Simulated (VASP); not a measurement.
# HfS3 (P2_1/m) in VASP: further runs

The runs below take HfS3 through single point, with LDA.

All numbers are computed with VASP 6.6.1; they aren't measurements. Logs are shortened: lines on timing, memory, paths and dates and some standing lists are left out, and cuts for length are marked.

## 1. The crystal as given

The structure is monoclinic, space group P2_1/m (No. 11). Conventional cell: a = 4.975 Å, b = 3.538 Å, c = 8.798 Å, α = 90.00°, β = 97.22°, γ = 90.00°. Hf (site symmetry m) has 8 S at 2.56 to 2.64 Å as nearest neighbours. S (site symmetry m) is surrounded by 1 S at 2.09 Å. S (site symmetry m) is surrounded by 4 Hf at 2.56 to 2.64 Å. Around S (site symmetry m) lie 1 S at 2.09 Å.

The cell is a database's computed one.

## 2. Single point, LDA

INCAR

```
SYSTEM = HfS3
ALGO = Fast
EDIFF = 1E-6
ENCUT = 520
ISIF = 2
ISMEAR = 0
LASPH = .True.
LCHARG = .True.
LELF = .True.
LREAL = .False.
LVHAR = .True.
LWAVE = .False.
NBANDS = 38
NELM = 100
PREC = Accurate
SIGMA = 0.01
```

KPOINTS

```
k-points
0
Gamma
  6 8 4
  0 0 0
```

POSCAR

```
HfS3
1.0
    4.9748991596      0.0000000000      0.0176765413
    0.0000000000      3.5382139720      0.0000000000
   -1.1372142324      0.0000000000      8.7245565426
Hf S
2 6
Direct
    0.2848480283      0.7500000000      0.6570260671
    0.7151519717      0.2500000000      0.3429739329
    0.8837008992      0.7500000000      0.1667682534
    0.1162991008      0.2500000000      0.8332317466
    0.2376675282      0.2500000000      0.4452757664
    0.7623324718      0.7500000000      0.5547242336
    0.5351951684      0.2500000000      0.8308722231
    0.4648048316      0.7500000000      0.1691277769
```

Potentials or basis: VASP PAW LDA potentials, release 64 (Hf_pv, S).

On the command line:

```sh
> cat potpaw_LDA.64/Hf_pv/POTCAR potpaw_LDA.64/S/POTCAR > POTCAR
> mpirun -np 1 vasp_std > vasp.out
```

OUTCAR:

```text
SYSTEM = HfS3
   EDIFF = 1E-6
   ENCUT = 520
   ISIF = 2
   ISMEAR = 0
   LASPH = .True.
   LREAL = .False.
   NELM = 100
   PREC = Accurate

 ion  position               nearest neighbor table
   1  0.285  0.750  0.657-   7 2.56   7 2.56   5 2.56   5 2.56   4 2.56   4 2.56   6 2.64   6 2.64

   2  0.715  0.250  0.343-   8 2.56   8 2.56   6 2.56   6 2.56   3 2.56   3 2.56   5 2.64   5 2.64

   3  0.884  0.750  0.167-   8 2.09   2 2.56   2 2.56
   4  0.116  0.250  0.833-   7 2.09   1 2.56   1 2.56
   5  0.238  0.250  0.445-   1 2.56   1 2.56   2 2.64   2 2.64
   6  0.762  0.750  0.555-   2 2.56   2 2.56   1 2.64   1 2.64
   7  0.535  0.250  0.831-   4 2.09   1 2.56   1 2.56
   8  0.465  0.750  0.169-   3 2.09   2 2.56   2 2.56

  LATTYP: Found a simple monoclinic cell.
 ALAT       =     4.9749305632
 B/A-ratio  =     0.7112087148
 C/A-ratio  =     1.7685393067
 COS(beta)  =    -0.1257288402

  Lattice vectors:

 A1 = (   4.9748991596,   0.0000000000,   0.0176765413)
 A2 = (   0.0000000000,   3.5382139720,   0.0000000000)
 A3 = (  -1.1372142324,   0.0000000000,   8.7245565426)

Analysis of symmetry for initial positions (statically):
=====================================================================
 Subroutine PRICEL returns:
 Original cell was already a primitive cell.

 Routine SETGRP: Setting up the symmetry group for a
 simple monoclinic supercell.

 Subroutine GETGRP returns: Found  4 space group operations
 (whereof  2 operations were pure point group operations)
 out of a pool of  4 trial point group operations.

The static configuration has the point symmetry S_2 .
 The point group associated with its full space group is C_2h.

Analysis of symmetry for dynamics (positions and initial velocities):
=====================================================================
 Subroutine PRICEL returns:
 Original cell was already a primitive cell.

 Routine SETGRP: Setting up the symmetry group for a
 simple monoclinic supercell.

 Subroutine GETGRP returns: Found  4 space group operations
 (whereof  2 operations were pure point group operations)
 out of a pool of  4 trial point group operations.

The dynamic configuration has the point symmetry S_2 .
 The point group associated with its full space group is C_2h.

 Subroutine INISYM returns: Found  4 space group operations
 (whereof  2 operations are pure point group operations),
 and found     1 'primitive' translations

----------------------------------------------------------------------------------------

                                     Primitive cell

  volume of cell :     153.6430

  direct lattice vectors                    reciprocal lattice vectors
     4.974899160  0.000000000  0.017676541     0.200916047  0.000000000  0.026188676
     0.000000000  3.538213972  0.000000000     0.000000000  0.282628470  0.000000000
    -1.137214232  0.000000000  8.724556543    -0.000407069  0.000000000  0.114565946

  length of vectors
     4.974930563  3.538213972  8.798360249     0.202615658  0.282628470  0.114566669

  position of ions in fractional coordinates (direct lattice)
     0.284848028  0.750000000  0.657026067
     0.715151972  0.250000000  0.342973933
     0.883700899  0.750000000  0.166768253
     0.116299101  0.250000000  0.833231747
     0.237667528  0.250000000  0.445275766
     0.762332472  0.750000000  0.554724234
     0.535195168  0.250000000  0.830872223
     0.464804832  0.750000000  0.169127777

  ion indices of the primitive-cell ions
   primitive index   ion index
                 1           1
                 2           2
                 3           3
                 4           4
                 5           5
                 6           6
                 7           7
                 8           8

----------------------------------------------------------------------------------------

 KPOINTS: k-points

Automatic generation of k-mesh.
 Grid dimensions read from file:
 generate k-points for:    6    8    4

 Generating k-lattice:

  Cartesian coordinates                     Fractional coordinates (reciprocal lattice)
     0.033486008  0.000000000  0.004364779     0.166666667  0.000000000  0.000000000
     0.000000000  0.035328559  0.000000000     0.000000000  0.125000000  0.000000000
    -0.000101767  0.000000000  0.028641487     0.000000000  0.000000000  0.250000000

  Length of vectors
     0.033769276  0.035328559  0.028641667

  Shift w.r.t. Gamma in fractional coordinates (k-lattice)
     0.000000000  0.000000000  0.000000000

 Subroutine IBZKPT returns following result:
 ===========================================

 Found     70 irreducible k-points:

 Following reciprocal coordinates:
            Coordinates               Weight
  0.000000  0.000000  0.000000      1.000000
  0.166667  0.000000  0.000000      2.000000
  0.333333  0.000000  0.000000      2.000000
  0.500000  0.000000  0.000000      1.000000
  0.000000  0.125000  0.000000      2.000000
  0.166667  0.125000  0.000000      4.000000
[... 16 lines left out ...]
  0.333333  0.000000  0.250000      2.000000
  0.500000  0.000000  0.250000      2.000000
 [... further k-points ...]
   k-points           NKPTS =     70   k-points in BZ     NKDIM =     70   number of bands    NBANDS=     38
   number of dos      NEDOS =    301   number of ions     NIONS =      8
   total plane-waves  NPLWV =  78400
   dimension x,y,z NGX =    40 NGY =   28 NGZ =   70
   dimension x,y,z NGXF=    80 NGYF=   56 NGZF=  140
   ions per type =               2   6
   NGX,Y,Z   is equivalent  to a cutoff of  13.37, 13.16, 13.23 a.u.
   NGXF,Y,Z  is equivalent  to a cutoff of  26.73, 26.31, 26.45 a.u.
 SYSTEM =  HfS3
   PREC   = accura    normal or accurate (medium, high low for compatibility)
   ISTART =      0    job   : 0-new  1-cont  2-samecut
   ICHARG =      2    charge: 1-file 2-atom 10-const
   ISPIN  =      1    spin polarized calculation?
   LNONCOLLINEAR =      F non collinear calculations
   LSORBIT =      F    spin-orbit coupling
   LASPH  =      T    aspherical Exc in radial PAW
   ENCUT  =  520.0 eV  38.22 Ry    6.18 a.u.   9.25  6.58 16.36*2*pi/ulx,y,z
   NELM   =    100;   NELMIN=  2; NELMDL= -5     # of ELM steps
   EDIFF  = 0.1E-05   stopping-criterion for ELM
   LREAL  =      F    real-space projection
   EDIFFG = 0.1E-04   stopping-criterion for IOM
   NSW    =      0    number of steps for IOM
   IBRION =     -1    ionic relax: 0-MD 1-quasi-New 2-CG
   NFREE  =      0    steps in history (QN), initial steepest desc. (CG)
   ISIF   =      2    stress and relaxation
   ISYM   =      2    0-nonsym 1-usesym 2-fastsym
   POTIM  = 0.5000    time-step for ionic-motion
   TEBEG  =    0.0;   TEEND  =   0.0 temperature during run
   PSTRESS=    0.0 pullay stress
   NELECT =      56.0000    total number of electrons
   NUPDOWN=      -1.0000    fix difference up-down
   EMIN   =  10.00;   EMAX   =-10.00  energy-range for DOS
   EFERMI =   0.00;   METHOD = LEGACY
   ISMEAR =     0;   SIGMA  =   0.01  broadening in eV -4-tet -1-fermi 0-gaus
   EFERMI_NEDOS =   21; number of points for ismear=-14 and -15
   IALGO  =     68    algorithm
   IMIX   =      4    mixing-type and parameters
     AMIX     =   0.40;   BMIX     =  1.00
     AMIX_MAG =   1.60;   BMIX_MAG =  1.00
  volume/ion in A,a.u.               =      19.21       129.60
  Fermi-wavevector in a.u.,A,eV,Ry     =   1.169409  2.209863 18.606215  1.367518
  Thomas-Fermi vector in A             =   2.305883
   LORBIT       =      0    0 simple, 1 ext, 2 COOP (PROOUT), +10 PAW based schemes
   GGA     = CA    functional components
   LHFCALC =     F    Hartree Fock is set to
   AEXX    =    0.0000 exact exchange contribution
   IVDW    =     0    specifies the selected vdW correction
   LEPSILON=     F    determine dielectric tensor
   LRPA    =     F    only Hartree local field effects (RPA)
 non-spin polarized calculation
 RMM-DIIS sequential band-by-band and
 Gauss-broadening in eV      SIGMA  =   0.01
  energy-cutoff  :      520.00
  volume of cell :      153.64
 maximum number of plane-waves:      4172
 NGX is ok and might be reduce to    40
   NGX = 19   NGY = 13   NGZ = 33

 number of electron      55.9999993 magnetization

 Free energy of the ion-electron system (eV)
  ---------------------------------------------------
  ext. energy  EPLUGINS =         0.00000000
  ---------------------------------------------------
  free energy    TOTEN  =       -59.79788823 eV

  energy without entropy =      -59.79788823  energy(sigma->0) =      -59.79788823

 E-fermi :   4.8400     XC(G=0): -10.5779

 val. band max:        4.7520828404   @ k =   0.1667   0.0000   0.0000
 cond. band min:       5.5308328962   @ k =   0.0000   0.0000   0.5000
 fundamental gap:      0.7787500559
 Fermi energy:         4.8400292237

 k-point     1 :       0.0000    0.0000    0.0000
  band No.  band energies     occupation
      1     -25.5763      2.00000
      2     -25.5385      2.00000
      3     -25.4459      2.00000
      4     -25.4365      2.00000
      5     -25.3612      2.00000
      6     -25.3363      2.00000
[... 30 lines left out ...]
     37       9.4281      0.00000
     38       9.7319      0.00000

 k-point     2 :       0.1667    0.0000    0.0000
  band No.  band energies     occupation
      1     -25.5741      2.00000
      2     -25.5414      2.00000
      3     -25.4452      2.00000
      4     -25.4370      2.00000
      5     -25.3608      2.00000
      6     -25.3393      2.00000
[... 30 lines left out ...]
     37       9.4724      0.00000
     38       9.7870      0.00000
[... 859 lines left out ...]
     37       9.6125      0.00000
     38       9.8696      0.00000

 k-point    24 :       0.5000    0.0000    0.2500
  band No.  band energies     occupation
      1     -25.5595      2.00000
      2     -25.5583      2.00000
      3     -25.4410      2.00000
      4     -25.4410      2.00000
      5     -25.3546      2.00000
      6     -25.3535      2.00000
[... 30 lines left out ...]
     37       9.6117      0.00000
     38       9.6737      0.00000

 [... further k-points ...]

------------------------ aborting loop because EDIFF is reached ----------------------------------------

  FORCE on cell =-STRESS in cart. coord.  units (eV):
  Direction    XX          YY          ZZ          XY          YZ          ZX
  --------------------------------------------------------------------------------------
  -------------------------------------------------------------------------------------
  Total       -0.6945240     -0.3552210     -0.3650210      0.0000000      0.0000000     -0.0015539
  in kB       -7.2424422     -3.7042167     -3.8064105      0.0000000      0.0000000     -0.0162039
  external PRESSURE =      -4.9176898 kB  Pullay stress =       0.0000000 kB

 VOLUME and BASIS-vectors are now :
 -----------------------------------------------------------------------------
  energy-cutoff  :      520.00
  volume of cell :      153.64
      direct lattice vectors                 reciprocal lattice vectors
     4.974899160  0.000000000  0.017676541     0.200916047  0.000000000  0.026188676
     0.000000000  3.538213972  0.000000000     0.000000000  0.282628470  0.000000000
    -1.137214232  0.000000000  8.724556543    -0.000407069  0.000000000  0.114565946

 POSITION                                       TOTAL-FORCE (eV/Angst)
 -----------------------------------------------------------------------------------
      0.66991      2.65366      5.73730        -0.000281     -0.000000      0.007027
      3.16777      0.88455      3.00494         0.000281      0.000000     -0.007027
      4.20667      2.65366      1.47060        -0.139552     -0.000000      0.028378
     -0.36899      0.88455      7.27163         0.139552     -0.000000     -0.028378
      0.67600      0.88455      3.88903         0.000643     -0.000000      0.012361
      3.16169      2.65366      4.85320        -0.000643     -0.000000     -0.012361
      1.71766      0.88455      7.25845        -0.139183     -0.000000     -0.027880
      2.12002      2.65366      1.48378         0.139183     -0.000000      0.027880
 -----------------------------------------------------------------------------------
    total drift:                                0.000000     -0.000000      0.000000

  FREE ENERGIE OF THE ION-ELECTRON SYSTEM (eV)
  ---------------------------------------------------
  free  energy   TOTEN  =       -59.7978882263 eV

  energy  without entropy=      -59.7978882263  energy(sigma->0) =      -59.79788823
```

Run time: 9.9 min. Hardware: 1 thread of Intel Xeon Platinum 8259CL at 2.50GHz (Skylake/Cascade Lake), shared host; peak memory 0.42 GiB.

What came out:

```
Free energy            : -59.7979 eV
Pressure               : -0.5 GPa
Largest force          : 0.142 eV/Å
Band gap on the k mesh : 0.78 eV, indirect (least direct gap 0.92 eV)
```

Forces in eV/Å, atoms in the order of the input:
```
Hf   0.000  0.000  0.007
Hf   0.000  0.000 -0.007
S   -0.140  0.000  0.028
S    0.140  0.000 -0.028
S    0.001  0.000  0.012
S   -0.001  0.000 -0.012
S   -0.139  0.000 -0.028
S    0.139  0.000  0.028
```

Levels at points of the mesh, in eV from the valence-band top:
| k point | band 24 | band 25 | band 26 | band 27 | band 28 | band 29 | band 30 | band 31 | band 32 | band 33 |
| --- | --- | --- | --- | --- | --- | --- | --- | --- | --- | --- |
| (0.00, 0.00, 0.00) | -0.67 | -0.58 | -0.42 | -0.16 | -0.08 | 0.85 | 1.58 | 3.73 | 3.83 | 4.22 |
| (0.50, 0.00, 0.00) | -1.88 | -0.79 | -0.34 | -0.32 | -0.25 | 0.93 | 1.31 | 1.59 | 1.62 | 2.93 |
| (0.00, 0.50, 0.00) | -2.12 | -1.84 | -1.84 | -1.03 | -1.03 | 3.42 | 3.42 | 4.05 | 4.05 | 4.30 |
| (0.50, 0.50, 0.00) | -2.14 | -1.86 | -1.86 | -1.17 | -1.17 | 1.28 | 1.28 | 3.42 | 3.42 | 3.84 |
| (0.00, 0.00, 0.50) | -0.56 | -0.49 | -0.44 | -0.22 | -0.17 | 0.78 | 1.64 | 3.76 | 3.81 | 4.18 |
| (0.50, 0.00, 0.50) | -1.82 | -1.40 | -0.75 | -0.43 | -0.38 | 0.92 | 1.24 | 1.63 | 1.66 | 2.96 |
| (0.00, 0.50, 0.50) | -2.13 | -2.04 | -2.04 | -1.01 | -1.01 | 3.49 | 3.49 | 4.09 | 4.09 | 4.28 |
| (0.50, 0.50, 0.50) | -2.31 | -1.75 | -1.75 | -1.31 | -1.31 | 1.29 | 1.29 | 3.54 | 3.54 | 3.94 |

Caveat: spin-orbit coupling is left out, which moves the levels of the heavy elements. A hybrid or GW would open this gap; LDA tends to underestimate it.

(Part 1 of 2 ends here.)
